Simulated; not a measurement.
Molecular dynamics on a 1×1×1 supercell (7 atoms) of ZnGa₂Te₄ (I-4), relaxed with r2SCAN. Forces come from r2SCAN in a plane-wave code: a Langevin thermostat at fixed volume, 800 K, steps of 2 fs. Classical nuclei, no spin polarisation; a few dozen steps show the first response, not equilibrium.

```yaml
crystal:
  lattice:
    - [-3.0085083017, 3.0085083017, 5.9507363216]
    - [3.0085083017, -3.0085083017, 5.9507363216]
    - [3.0085083017, 3.0085083017, -5.9507363216]
  atoms:
    - { symbol: Zn, position: [0.0, 0.0, 0.0] }
    - { symbol: Ga, position: [0.5, 0.5, 0.0] }
    - { symbol: Ga, position: [0.25, 0.75, 0.5] }
    - { symbol: Te, position: [0.3975415711, 0.8943933039, 0.026891965] }
    - { symbol: Te, position: [0.1056066961, 0.1324986611, 0.5031482672] }
    - { symbol: Te, position: [0.6293503938, 0.6024584289, 0.4968517328] }
    - { symbol: Te, position: [0.8675013389, 0.3706496062, 0.973108035] }
kpoints:
  mp_grid: { grid: [4, 4, 4] }
hamiltonian:
  xc: r2scan
scf:
  occupations: { method: fermi_dirac, width: 0.069 }
md:
  ensemble: nvt_langevin
  temperature: 800
  timestep: 2.0
  n_steps: 20
  initial_velocities: maxwell_boltzmann
  seed: 1468
```

Command: `dft run input.yaml --threads 4 --pin off --max-ram 4608MiB --backend cpu --events-out ev --progress --plain --runs-dir out`. It ended after 7.6 min on 4 threads of Arm Neoverse N1, on a shared host, load about 0.9 per core; peak host memory 1.7 GiB.

| step | t (fs) | T (K) | free energy F from step 0 (meV/atom) | kinetic energy (meV/atom) | largest force (eV/Å) |
| --- | --- | --- | --- | --- | --- |
| 0 | 0 | 686 | 0.0 | 88.6 | 0.00 |
| 1 | 2 | 651 | 0.2 | 84.1 | 0.11 |
| 2 | 4 | 610 | 0.9 | 78.8 | 0.23 |
| 3 | 6 | 679 | 2.2 | 87.8 | 0.35 |
| 4 | 8 | 650 | 4.0 | 84.0 | 0.48 |
| 5 | 10 | 752 | 6.4 | 97.2 | 0.61 |
| 6 | 12 | 857 | 9.4 | 110.8 | 0.74 |
| 7 | 14 | 826 | 13.0 | 106.8 | 0.87 |
| 8 | 16 | 701 | 16.8 | 90.6 | 0.99 |
| 9 | 18 | 800 | 21.0 | 103.4 | 1.10 |
| 10 | 20 | 763 | 25.6 | 98.7 | 1.22 |
| 11 | 22 | 798 | 30.4 | 103.2 | 1.34 |

The temperature starts at 686 K, is lowest at step 2 (610 K, 4 fs) and ends at 798 K. The first value is 6/7 of the setting, since velocities are drawn without the motion of the centre of mass and T is counted over all atoms. By the last step the atoms have moved 0.09 Å in the root mean square, the drift of the whole cell taken out, 0.12 Å at most. The job's limit cut the run after 11 of 20 steps.

Positions (Å) and forces (eV/Å) at step 11:
```
Zn  -0.069   0.052  -0.005     0.198  -0.117   0.158
Ga  -0.091   0.099   5.956     0.776  -1.069  -0.211
Ga   2.984  -0.041   3.105     0.448  -0.017  -0.597
Te   1.582  -1.444   7.526    -0.644   0.281   0.239
Te   1.608   1.344  -1.541     0.095   0.520  -0.128
Te   1.435   1.574   4.424    -0.218  -0.028  -0.330
Te   1.458   4.458   1.503    -0.656   0.430   0.869
```
